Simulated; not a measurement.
**PIr2: do energies and stresses tell the same story?**

Method: DFT PBEsol, scalar-relativistic, plane waves, PAW.

Cutoff 420 eV; k points 14×14×14 on the computed 3-atom cell (Γ-centred); Gaussian smearing, width 0.10 eV; no spin polarisation.

Relaxed cell: Fm-3m, a = 5.533 Å, b = 5.533 Å, c = 5.533 Å, α = 90.00°, β = 90.00°, γ = 90.00°, 3 atoms in the primitive cell. Whether it is the stable form of this composition wasn't checked.

Energies at zero smearing and pressures from the stress tensor, at volumes with shape and atoms relaxed:
| V (Å³/atom) | E − E(first) (meV/atom) | P (GPa) |
| --- | --- | --- |
| 12.420 | 0.00 | 53.16 |
| 12.843 | -117.37 | 36.18 |
| 13.266 | -193.62 | 21.95 |
| 13.690 | -235.37 | 10.01 |
| 14.113 | -248.18 | 0.00 |
| 14.537 | -236.75 | -8.39 |
| 14.960 | -205.01 | -15.40 |
| 15.525 | -136.83 | -22.96 |

Question: Check P = −dE/dV between neighbouring volumes, and get the bulk modulus from the pressures alone.

Answer: With 1 eV/Å³ = 160.2 GPa:
```csv
middle V (Å³/atom),−ΔE/ΔV (GPa),mean P (GPa)
12.631,44.415,44.670
13.055,28.852,29.068
13.478,15.798,15.982
13.902,4.850,5.006
14.325,-4.328,-4.193
14.748,-12.009,-11.892
15.242,-19.350,-19.180
```

The two differ by 0.26 GPa at most. The mean of two end pressures misses the average over a step by about ΔV² P″/12, up to 0.24 GPa here; with that taken off 0.01 GPa remains. Around V = 14.113 Å³/atom, the two neighbours give B = −V ΔP/ΔV = 14.113 × 18.40 / 0.847 = 306.6 GPa, against B0 = 304.6 GPa from the Birch–Murnaghan fit of the energies.

Spin–orbit coupling is left out, which can shift energies with elements as heavy as these.

Wall times with 3 atoms in the input, where recorded: PBEsol single point (8 runs), 4.6 to 38 s each on one thread of Arm Neoverse V2; PBEsol cell relaxation, 11 s on 4 threads of Arm Neoverse N1. Launch command of the longest: `dft run input.yaml --threads 1 --pin off --max-ram 2560MiB --backend cpu --events-out ev --progress --plain --runs-dir out`. This isn't a like-for-like benchmark. The hosts were shared with other jobs. The program was a development build.
